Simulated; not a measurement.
## NbB: do energies and stresses tell the same story?

The calculation used an electronic-structure code, DFT r2SCAN, scalar-relativistic, plane waves, PAW.

Plane waves to 500 eV, a k mesh through Γ of 14×14×14 on the computed 4-atom cell and Gaussian smearing (0.10 eV); no spin polarisation.

Relaxed cell: Cmcm, a = 3.299 Å, b = 8.743 Å, c = 3.167 Å, α = 90.00°, β = 90.00°, γ = 90.00°, 4 atoms in the primitive cell. Whether it is the stable form of this composition wasn't checked.

Energies at zero smearing and pressures from the stress tensor, at volumes with shape and atoms relaxed:
```tsv
V (Å³/atom)	E − E(first) (meV/atom)	P (GPa)
10.732	0.00	19.08
11.074	-29.51	8.82
11.417	-38.68	0.01
11.759	-30.38	-7.55
12.102	-7.12	-14.02
```

Problem. Check P = −dE/dV between neighbouring volumes, and get the bulk modulus from the pressures alone.

Solution. With 1 eV/Å³ = 160.2 GPa:
```
middle V (Å³/atom)  −ΔE/ΔV (GPa) mean P (GPa)
            10.903        13.806        13.948
            11.246         4.288         4.412
            11.588        -3.881        -3.772
            11.931       -10.883       -10.785
```

The two differ by 0.14 GPa at most. The mean of two end pressures misses the average over a step by about ΔV² P″/12, up to 0.13 GPa here; with that taken off 0.01 GPa remains. Around V = 11.417 Å³/atom, the two neighbours give B = −V ΔP/ΔV = 11.417 × 16.37 / 0.685 = 272.8 GPa, against B0 = 271.6 GPa from the Birch–Murnaghan fit of the energies.

Cost: 6 runs of about 12 core-minutes in all, on Intel Xeon 6975P-C (Granite Rapids) (shared hosts).